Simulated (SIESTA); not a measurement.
The system is FeO2.

```
CELL_PARAMETERS angstrom
1.49585 0.86363 4.92114
-1.49585 0.86363 4.92114
0.00000 -1.72726 4.92114
ATOMIC_POSITIONS crystal
Fe 0.50000 0.50000 0.50000
O 0.23208 0.23208 0.23208
O 0.76792 0.76792 0.76792
```

The cell comes from a database or a generator and needn't be the stable form of this composition.

Base run:

* Program: SIESTA 5.4.2
* Functional: PBEsol
* Potentials or basis: PseudoDojo 0.4 standard (PBEsol files)
* Basis: DZP (energy shift 0.003 Ry; two zetas on semicore shells)
* Grid cutoff: 800 Ry
* Energy shift: 0.003 Ry
* k mesh: 8 × 8 × 8
* Occupations: fermi-dirac, width 0.05 eV
* Spin: collinear spin, ferromagnetic start
* Starting moments: [3.0, 0.0, 0.0] μB
* Hubbard terms: Fe d U = 4 eV

Its results: band gap on the k mesh none (metal or under the smearing width); pressure -4.3 GPa; net moment 4.00 μB per cell; site moments Fe +3.89; O +0.06 μB; largest force 0.153 eV/Å.

**Question.** The run is repeated on the same cell with these changes: hubbard terms from Fe d U = 4 eV to Fe d U = 2 eV. What comes out?

**Answer.** Band gap on the k mesh none (metal or under the smearing width); pressure -7.4 GPa; net moment 4.00 μB per cell; site moments Fe +3.67; O +0.16 μB; largest force 0.410 eV/Å.

Caveats: short orbitals over semicore shells can move pressures by several GPa; the basis of atomic orbitals isn't converged, which shifts pressures, moduli and gaps; a cell with one magnetic atom can't hold antiferromagnetic order, which such compounds often take.

Time and hardware: two timed runs behind this (inputs of 3 atoms) took 3.1 min of wall time each, on one thread of AMD EPYC 9R45 (Zen 5). Launch command of the longer: `siesta FeO2.fdf > FeO2.out 2>&1`. The hosts were shared with other jobs.
